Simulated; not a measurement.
Density of states of YTe (Fm-3m, a = 6.168 Å, b = 6.168 Å, c = 6.168 Å, α = 90.00°, β = 90.00°, γ = 90.00°), in states per eV and primitive cell, averaged over bins of 0.3 eV. All numbers below come from DFT PBE, scalar-relativistic, plane waves, PAW.

Settings: cutoff 420 eV, Γ-centred mesh 12×12×12 on the computed 2-atom cell, Gaussian smearing of 0.10 eV; no spin polarisation.

The cell is relaxed at this level. The states (both spins) are summed by tetrahedra on a 18×18×18 mesh at the self-consistent density. Energies are bin centres; the table starts no lower than −8 eV and ends at 6 eV, or lower where the solved bands end.

It is a metal at this level.

```tsv
E − E_F (eV)	total	Y 4d	Te 5p	Y 5s	Te 5s
-6.10	0.35	0.07	0.21	0.06	0.00
-5.80	0.87	0.16	0.54	0.14	0.01
-5.50	1.80	0.31	1.17	0.27	0.02
-5.20	2.23	0.29	1.63	0.23	0.03
-4.90	0.81	0.12	0.59	0.06	0.02
-4.60	1.39	0.25	1.05	0.04	0.01
-4.30	2.47	0.58	1.80	0.03	0.01
-4.00	4.85	1.38	3.38	0.03	0.01
-3.70	2.61	0.60	1.95	0.01	0.01
-3.40	1.56	0.29	1.23	0.00	0.00
-3.10	0.64	0.13	0.50	0.00	0.00
-2.80	0.30	0.05	0.25	0.00	0.00
-2.50	0.12	0.01	0.10	0.00	0.00
-2.20	0.00	0.00	0.00	0.00	0.00
-1.90	0.01	0.01	0.00	0.00	0.00
-1.60	0.15	0.13	0.01	0.00	0.00
-1.30	0.29	0.25	0.02	0.00	0.00
-1.00	0.44	0.38	0.04	0.00	0.00
-0.70	0.62	0.52	0.06	0.01	0.00
-0.40	0.85	0.71	0.07	0.01	0.01
-0.10	1.16	0.96	0.09	0.03	0.01
0.20	1.36	1.11	0.10	0.05	0.02
0.50	1.75	1.44	0.10	0.07	0.02
0.80	2.06	1.70	0.09	0.08	0.04
1.10	2.57	2.08	0.11	0.13	0.05
1.40	3.62	2.77	0.16	0.37	0.08
1.70	4.80	3.70	0.24	0.53	0.11
2.00	3.05	2.23	0.21	0.39	0.07
2.30	3.84	3.07	0.34	0.13	0.07
2.60	2.71	1.52	0.36	0.17	0.16
2.90	2.48	1.17	0.33	0.15	0.18
3.20	1.95	0.75	0.25	0.14	0.12
3.50	0.95	0.29	0.15	0.15	0.05
3.80	1.11	0.25	0.17	0.20	0.04
4.10	1.45	0.30	0.20	0.18	0.02
4.40	1.53	0.28	0.19	0.14	0.01
```

The columns after the total are the main Löwdin projections on the occupied valence shells of the potentials; 1 other is left out. The rest of the total lies in those, in shells that are empty in the free atom, which aren't projected, and between the atoms.

Spin-orbit coupling is left out, which matters for the bands of heavy elements.

Cost: 1 run of about 0.27 core-minutes, on Arm Neoverse V2 (shared hosts).